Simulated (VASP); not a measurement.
# Sb (Pm-3m) in VASP: further runs, part 2 of 2

VASP 6.6.1.

## (8) Equation of state, PBE

This step only gathers the single runs of the series.

Results:

- Equilibrium volume: 30.19 Å³/atom
- Bulk modulus: 58 GPa
- Pressure derivative of the bulk modulus: 4.8

Energy against volume, from the lowest point:
| volume (Å³/atom) | energy (meV/atom) |
| --- | --- |
| 29.661 | 1.69 |
| 30.292 | 0.00 |
| 30.923 | 2.98 |
| 31.554 | 10.11 |
| 32.186 | 20.89 |
| 32.817 | 34.92 |
| 33.448 | 51.81 |

Spin-orbit coupling is left out, which matters for the levels of Sb.

## (9) Equation of state, PBEsol, 29.66 Å³/atom (volume scaled by 0.94)

Contents of INCAR:

```
SYSTEM = Sb
PREC     = Accurate       ! precision mode
ENCUT    = 520            ! plane-wave cutoff, eV
EDIFF    = 1E-7           ! SCF threshold, eV
ISMEAR   = -1             ! smearing method
SIGMA    = 0.05           ! smearing width, eV
LREAL    = .FALSE.        ! projectors in reciprocal space
LASPH    = .TRUE.         ! aspherical terms in the spheres
NELM     = 80             ! most SCF steps
ALGO     = Normal         ! electronic algorithm
ISIF     = 2              ! what is computed and relaxed
LWAVE    = .FALSE.        ! write WAVECAR
LCHARG   = .FALSE.        ! write CHGCAR
GGA      = PS             ! functional
NBANDS   = 8              ! bands
```

Contents of KPOINTS:

```
Automatic mesh
0
G
  8 8 8
  0 0 0
```

Contents of POSCAR:

```
Sb
1.0
    3.0954921035      0.0000000000      0.0000000000
    0.0000000000      3.0954921035      0.0000000000
    0.0000000000      0.0000000000      3.0954921035
Sb
1
Direct
    0.0000000000      0.0000000000      0.0000000000
```

Potentials or basis: VASP PAW PBE potentials, release 64 (Sb).

Launch:

```
$ cat potpaw_PBE.64/Sb/POTCAR > POTCAR
$ mpirun -np 1 vasp_std > vasp.out
```

Run time: 4.2 s. Hardware: 1 thread of Intel Xeon Platinum 8259CL at 2.50GHz (Skylake/Cascade Lake), shared host; peak memory 0.14 GiB.

The run converged. Its results:

```
Free energy            : -4.5153 eV
Pressure               : -1.5 GPa
Band gap on the k mesh : none (metal or under the smearing width)
```

Caveat: the PAW data sets were made with another functional, which shifts forces and pressure a little.

## (10) Equation of state, PBEsol, 30.29 Å³/atom (volume scaled by 0.96)

INCAR is that of step 9.

KPOINTS is that of step 9.

Contents of POSCAR:

```
Sb
1.0
    3.1172920620      0.0000000000      0.0000000000
    0.0000000000      3.1172920620      0.0000000000
    0.0000000000      0.0000000000      3.1172920620
Sb
1
Direct
    0.0000000000      0.0000000000      0.0000000000
```

Launch:

```
$ cat potpaw_PBE.64/Sb/POTCAR > POTCAR
$ mpirun -np 1 vasp_std > vasp.out
```

Run time: 4.6 s. Hardware: 1 thread of Intel Xeon Platinum 8259CL at 2.50GHz (Skylake/Cascade Lake), shared host; peak memory 0.13 GiB.

The run converged. Its results:

- Free energy: -4.5069 eV
- Pressure: -2.7 GPa
- Band gap on the k mesh: none (metal or under the smearing width)

Caveat: the PAW data sets were made with another functional, which shifts forces and pressure a little.

## (11) Equation of state, PBEsol, 30.92 Å³/atom (volume scaled by 0.98)

INCAR is that of step 10.

KPOINTS is that of step 10.

Contents of POSCAR:

```
Sb
1.0
    3.1387913073      0.0000000000      0.0000000000
    0.0000000000      3.1387913073      0.0000000000
    0.0000000000      0.0000000000      3.1387913073
Sb
1
Direct
    0.0000000000      0.0000000000      0.0000000000
```

Launch:

```
$ cat potpaw_PBE.64/Sb/POTCAR > POTCAR
$ mpirun -np 1 vasp_std > vasp.out
```

Run time: 4.3 s. Hardware: 1 thread of Intel Xeon Platinum 8259CL at 2.50GHz (Skylake/Cascade Lake), shared host; peak memory 0.14 GiB.

It converged, with:

| Quantity | Value |
| --- | --- |
| Free energy | -4.4943 eV |
| Pressure | -3.7 GPa |
| Band gap on the k mesh | none (metal or under the smearing width) |

Caveat: the PAW data sets were made with another functional, which shifts forces and pressure a little.

## (12) Equation of state, PBEsol, 32.19 Å³/atom (volume scaled by 1.02)

INCAR is that of step 11.

KPOINTS is that of step 11.

Contents of POSCAR:

```
Sb
1.0
    3.1809277622      0.0000000000      0.0000000000
    0.0000000000      3.1809277622      0.0000000000
    0.0000000000      0.0000000000      3.1809277622
Sb
1
Direct
    0.0000000000      0.0000000000      0.0000000000
```

Potentials or basis: VASP PAW PBE potentials, release 64 (Sb).

Launch:

```
$ cat potpaw_PBE.64/Sb/POTCAR > POTCAR
$ mpirun -np 1 vasp_std > vasp.out
```

It took 5.1 s on 1 thread of Intel Xeon Platinum 8259CL at 2.50GHz (Skylake/Cascade Lake), shared host; peak memory 0.14 GiB.

It converged, with:

```yaml
Free_energy: -4.4580 eV
Pressure: -5.4 GPa
Band_gap_on_the_k_mesh: none (metal or under the smearing width)
```

Caveat: the PAW data sets were made with another functional, which shifts forces and pressure a little.

## (13) Equation of state, PBEsol, 32.82 Å³/atom (volume scaled by 1.04)

INCAR is that of step 12.

KPOINTS is that of step 12.

Contents of POSCAR:

```
Sb
1.0
    3.2015837161      0.0000000000      0.0000000000
    0.0000000000      3.2015837161      0.0000000000
    0.0000000000      0.0000000000      3.2015837161
Sb
1
Direct
    0.0000000000      0.0000000000      0.0000000000
```

Launch:

```
$ cat potpaw_PBE.64/Sb/POTCAR > POTCAR
$ mpirun -np 1 vasp_std > vasp.out
```

It took 5.1 s on 1 thread of Intel Xeon Platinum 8259CL at 2.50GHz (Skylake/Cascade Lake), shared host; peak memory 0.13 GiB.

The run converged. Its results:

```
Free energy            : -4.4352 eV
Pressure               : -6.1 GPa
Band gap on the k mesh : none (metal or under the smearing width)
```

Caveat: the PAW data sets were made with another functional, which shifts forces and pressure a little.

## (14) Equation of state, PBEsol, 33.45 Å³/atom (volume scaled by 1.06)

INCAR is that of step 13.

KPOINTS is that of step 13.

Contents of POSCAR:

```
Sb
1.0
    3.2219765189      0.0000000000      0.0000000000
    0.0000000000      3.2219765189      0.0000000000
    0.0000000000      0.0000000000      3.2219765189
Sb
1
Direct
    0.0000000000      0.0000000000      0.0000000000
```

Launch:

```
$ cat potpaw_PBE.64/Sb/POTCAR > POTCAR
$ mpirun -np 1 vasp_std > vasp.out
```

Wall time 4.1 s (1 thread of Intel Xeon Platinum 8259CL at 2.50GHz (Skylake/Cascade Lake), shared host); peak memory 0.14 GiB.

The run converged. Its results:

```yaml
Free_energy: -4.4098 eV
Pressure: -6.7 GPa
Band_gap_on_the_k_mesh: none (metal or under the smearing width)
```

Caveat: the PAW data sets were made with another functional, which shifts forces and pressure a little.

## (15) Equation of state, PBEsol

Potentials or basis: VASP PAW PBE potentials, release 64 (Sb).

No new run: the results of the series are fitted here.

Results:

```
Equilibrium volume : 28.95 Å³/atom (rough: see the caveat)
Bulk modulus       : 66 GPa (rough)
```

Energy against volume, from the lowest point:
```csv
volume (Å³/atom),energy (meV/atom)
29.661,0.00
30.292,8.34
30.923,21.00
31.554,37.48
32.186,57.31
32.817,80.09
33.448,105.45
```

Caveat: the minimum lies near or beyond the end of the volumes run; the PAW data sets were made with another functional, which shifts forces and pressure a little.
